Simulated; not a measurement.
Runs of the program on SrCo2P2. Symmetry: I4/mmm, No. 139, tetragonal system. Conventional cell: a = 3.794 Å, b = 3.794 Å, c = 11.610 Å, α = 90.00°, β = 90.00°, γ = 90.00°. Sr (site symmetry 4/mmm) is surrounded by 8 P at 3.18 Å and 8 Co at 3.47 Å. Co (site symmetry -4m2) has 4 P at 2.24 Å as nearest neighbours. Around P (site symmetry 4mm) lie 4 Co at 2.24 Å.

```tsv
spin	fixed moment (μB)	pressure (GPa)	moment (μB)	largest force (eV/Å)
collinear, ferromagnetic start	5.0	2.3	5.00	(a)
collinear, ferromagnetic start	2.0	-5.5	2.00	0.91
collinear, program default start	0.0	-7.2	0.00	0.71
collinear, ferromagnetic start	1.0	-6.8	1.00	0.90
collinear, ferromagnetic start	3.0	(b)	3.00	0.49
collinear, ferromagnetic start	4.0	(c)	4.00	0.11
collinear, ferromagnetic start	6.0	6.3	6.00	1.35
collinear, ferromagnetic start	8.0	13.7	8.00	(d)
```

Alike in all rows: task single point; level PBEsol; potentials or basis built-in PAW; cell as given; k mesh 8 × 8 × 8; cutoff (eV) 420; smearing fermi-dirac 0.05 eV.

Question: Fill in the values left out.

Answer: (a) 0.72; (b) -3.6; (c) -1.0; (d) 1.91.

Caveats: the total moment is fixed, so each spin has its own Fermi level; the PAW data sets come from PBE, with cores solved anew for the run's functional, which leaves a small shift of forces and pressure; the thresholds are loose for stress; forces of over 1 eV/Å show positions far from the minimum, so gaps and moduli don't describe the material at rest (some runs).

Timing: 8 timed runs behind this (PBEsol single point; inputs of 5 atoms) needed 20 to 36 s of wall time each (median 27 s), on one thread of Intel Xeon at 2.3 GHz. Launch command: `dft run input.yaml --threads 1 --pin off --max-ram 3584MiB --backend cpu --events-out ev --progress --plain --runs-dir out`. The hosts were shared, and the program was a development build.
